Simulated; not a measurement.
## BaNiS2: competing structures

These are results of an electronic-structure code, DFT PBE, scalar-relativistic, plane waves, PAW, not measurements. All cells share a 420 eV cutoff and Γ-centred k meshes spaced at most 0.3 Å⁻¹ (0.19 for metals, 2π included).

Temperature and zero-point effects are left out. Larger cells and other orderings weren't all tried, so the list isn't exhaustive. For metals, differences of a few meV/atom aren't resolved. Compounds of this kind are mostly antiferromagnets with correlated d electrons. The runs began with parallel moments and used no Hubbard U, so such a phase can lie too high, and one that is known to be stable (NiO, say) can come out unstable. Magnetic atoms first started from parallel or listed moments, and other orders weren't tried. The functional can misorder magnetic and non-magnetic phases.

```json
{"#": "1", "started from": "database cell", "space group": "P4/nmm (No. 129)", "atoms": "8", "V (Å³/atom)": "21.8", "ΔE (meV/atom)": "0", "gap on mesh (eV)": "0.00", "net m per atom / largest site m (μB)": "0.00 / 0.00"}
{"#": "2", "started from": "sites of a reported CaFeO2 cell", "space group": "P4/mmm (No. 123)", "atoms": "4", "V (Å³/atom)": "23.6", "ΔE (meV/atom)": "203", "gap on mesh (eV)": "0.00", "net m per atom / largest site m (μB)": "0.17 / 0.52"}
```

The lowest structure: Space group P4/nmm (No. 129), tetragonal, a = 4.413 Å, c = 8.963 Å. Ba is coordinated by 5 S at 3.14–3.18 Å, 5 Ni at 3.47–3.68 Å and 4 S at 3.50 Å (next Ba at 4.41 Å); Ni has 5 S at 2.31–2.33 Å; around S on Wyckoff site b (2 atoms of the primitive cell) lie 4 Ni at 2.33 Å; around S on Wyckoff site c (2 atoms of the primitive cell) lie 1 Ni at 2.31 Å. Its energy against the elements is -1.23 eV/atom. The zero of energy is the lowest elemental structures computed at the same level; no fitted shifts are applied.

Space group P4/nmm:1 (No. 129). a = 4.413 Å, b = 4.413 Å, c = 8.963 Å, α = 90.00°, β = 90.00°, γ = 90.00°
| atom | site | symmetry | x | y | z |
| --- | --- | --- | --- | --- | --- |
| Ba | 2c | 4mm | 0.5000 | 0.0000 | 0.8024 |
| Ni | 2c | 4mm | 0.5000 | 0.0000 | 0.4148 |
| S | 2b | -4m2 | 0.0000 | 0.0000 | 0.5000 |
| S | 2c | 4mm | 0.5000 | 0.0000 | 0.1573 |

The second: Space group P4/mmm (No. 123), tetragonal, a = 4.608 Å, c = 4.437 Å. Ba is coordinated by 8 S at 3.20 Å; Ni is coordinated by 4 S at 2.30 Å; around S lie 2 Ni at 2.30 Å.

Cost: 8 of the runs behind this took 3.5 s to 7 min of wall time each (median 50 s), on 1 to 10 threads of various Arm Neoverse and Intel Xeon processors (where recorded). Launch command of the longest: `dft run input.yaml --threads 1 --pin off --max-ram 2560MiB --backend cpu --events-out ev --progress --plain --runs-dir out`. Some hosts were shared with other jobs. The program was a development build.
